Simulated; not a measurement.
Runs of the program on TaS2. The structure is trigonal, space group P-3m1 (No. 164). Conventional cell: a = 3.350 Å, b = 3.350 Å, c = 5.860 Å, α = 90.00°, β = 90.00°, γ = 120.00°. Around Ta (site symmetry -3m) lie 6 S at 2.43 Å. Around S (site symmetry 3m) lie 3 Ta at 2.43 Å.

```tsv
task	level	potentials or basis	U	cell	k mesh	cutoff (eV)	hubbard projectors	double counting	gap on the mesh (eV)	pressure (GPa)	relaxed volume (Å³/atom)
relaxation of cell and atoms	SVWN5	built-in PAW	-	relaxed	9 × 9 × 5	420	-	-	-	0.0	17.93
phonons	LDA	built-in PAW	-	as given	8 × 8 × 4	420	-	-	none	-	-
relaxation of cell and atoms	BLYP	built-in PAW	-	relaxed	9 × 9 × 5	420	-	-	none	0.0	(a)
relaxation of cell and atoms	PBEsol+U	built-in PAW	Ta d U = 8 eV	relaxed	9 × 9 × 5	420	ortho-atomic (the default)	fll (the default)	none	0.0	20.72
```

Alike in all rows: no spin polarisation; smearing fermi-dirac 0.05 eV.

**Question.** Estimate the missing entries.

**Answer.** (a) 30.97.

Caveats: the PAW data sets come from PBE, with cores solved anew for the run's functional, which leaves a small shift of forces and pressure; the plane-wave basis is chosen anew once the cell has moved, so the energies of steps on either side of that aren't comparable (some runs); the volume moved by over 15 % (some runs); this functional lacks dispersion, which binds the layers, so the pressure and a relaxed spacing across them are unreliable, and here the layers came unbound (some runs); the volume moved by +63 % from the deposited cell, more than functionals usually miss (some runs); this functional lacks dispersion, which binds the layers, so the pressure and a relaxed spacing across them are unreliable (some runs); U without spin polarisation on a metal has little footing (some runs).

A k mesh can miss the band edges, and the runs leave out spin-orbit coupling on Ta.

A gap of «none» marks a metal or a gap under the smearing width.

Runs at the PBE level aren't shown here.

Wall times: SVWN5 cell relaxation (3 atoms), 30 s; LDA phonon run, 49 s; PBEsol+U cell relaxation (3 atoms), 56 s; BLYP cell relaxation (3 atoms), 2.5 min. They ran on 2 threads of Intel Xeon at 2.5 GHz (Skylake/Cascade Lake). Launch command: `dft run input.yaml --threads 2 --pin off --max-ram 5120MiB --backend cpu --events-out ev --progress --plain --runs-dir out`. This isn't a like-for-like benchmark. The hosts were shared, and the program was a development build.
